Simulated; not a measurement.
Au:

```
CELL_PARAMETERS angstrom
1.41131 -2.55593 0.00000
1.41131 2.55593 0.00000
0.00000 0.00000 4.89317
ATOMIC_POSITIONS crystal
Au 0.33467 0.66533 0.25000
Au 0.66533 0.33467 0.75000
```

This isn't the form of Au at room conditions, which is fcc.

Base run:

```yaml
Program: an electronic-structure code
Functional: LDA
Potentials_or_basis: all-electron LAPW, scalar-relativistic
Cutoff: 261 eV
Density_cutoff: 1043 eV
Basis_error_allowed: 0.001 eV/atom
k_mesh: 11 × 11 × 6
Occupations: fermi-dirac, width 0.05 eV
Spin: no spin polarisation
```

Its results: pressure -9.6 GPa; largest force 0.014 eV/Å.

Problem. After a change of settings the same cell gave: pressure -0.4 GPa; largest force 0.013 eV/Å. Which change was it?
A. functional from LDA to PBEsol
B. functional from LDA to r2SCAN
C. functional from LDA to PBEsol; k mesh from 11 × 11 × 6 to 8 × 8 × 4

Solution. B.

Not every run made on this cell is shown here.

Cost: 4 timed runs behind this (inputs of 2 atoms) took 52 s to 1.7 min of wall time each, on one thread of various AMD EPYC, Arm Neoverse and Intel Xeon processors. The hosts were shared, so the times are rough. The program was a development build.
